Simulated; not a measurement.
Here is a calculation.

The input input.yaml:

```yaml
crystal:
  lattice:
    - [3.798949, 0.0, 0.0]
    - [0.0, 1.806697, 2.139481]
    - [0.0, -1.806697, 2.139481]
  atoms:
    - { symbol: Ti, position: [0.0, 0.044836, 0.044836] }
    - { symbol: Si, position: [0.5, 0.556664, 0.556664] }
hamiltonian:
  xc: lda
  pseudopotentials: { kind: paw }
kpoints:
  mp_grid: { grid: [7, 10, 10] }
  band_path:
    path:
      - [[0.0, 0.0, 0.0], [0.0, 0.428276372, -0.428276372], [0.0, 0.0, -0.5], [-0.5, 0.0, -0.5], [-0.5, 0.428276372, -0.428276372], [-0.5, 0.0, 0.0], [0.0, 0.0, 0.0], [0.0, -0.5, -0.5], [0.0, -0.428276372, -0.571723628], [-0.5, -0.428276372, -0.571723628], [-0.5, -0.5, -0.5], [0.0, -0.5, -0.5]]
      - [[-0.5, 0.0, 0.0], [-0.5, -0.5, -0.5]]
    npoints: 14
scf:
  occupations: { method: fermi_dirac, width: 0.05 }
  n_extra_bands: 6
output:
  forces: true
  stress: true
  eigenvalues: true
  fatbands: true
  write_density: true
  write_potential: true
  elf: true
  volumetric_format: npy
```

Potentials or basis: built-in PAW.

The run is started by

```bash
$ dft run input.yaml --threads 2 --pin off --max-ram 5632MiB --backend cpu --events-out ev --progress --plain --runs-dir out
```

Q: Predict the largest force.

A: 0.033 eV/Å.

Q: What does it give for the band gap on the k mesh?

A: None (metal or under the smearing width).

Q: What does it give for the pressure?

A: -8.0 GPa.

Forces in eV/Å, atoms in the order of the input:
```
Ti   0.000  0.000  0.033
Si   0.000  0.000 -0.033
```

Caveat: the PAW data sets come from PBE, with cores solved anew for the run's functional, which leaves a small shift of forces and pressure.

Timing: the LDA band structure behind this (2 atoms in its input) took 6.7 s (wall time) on 2 threads of Arm Neoverse V1, with a peak memory of 0.35 GiB. The host was shared, and the program was a development build.
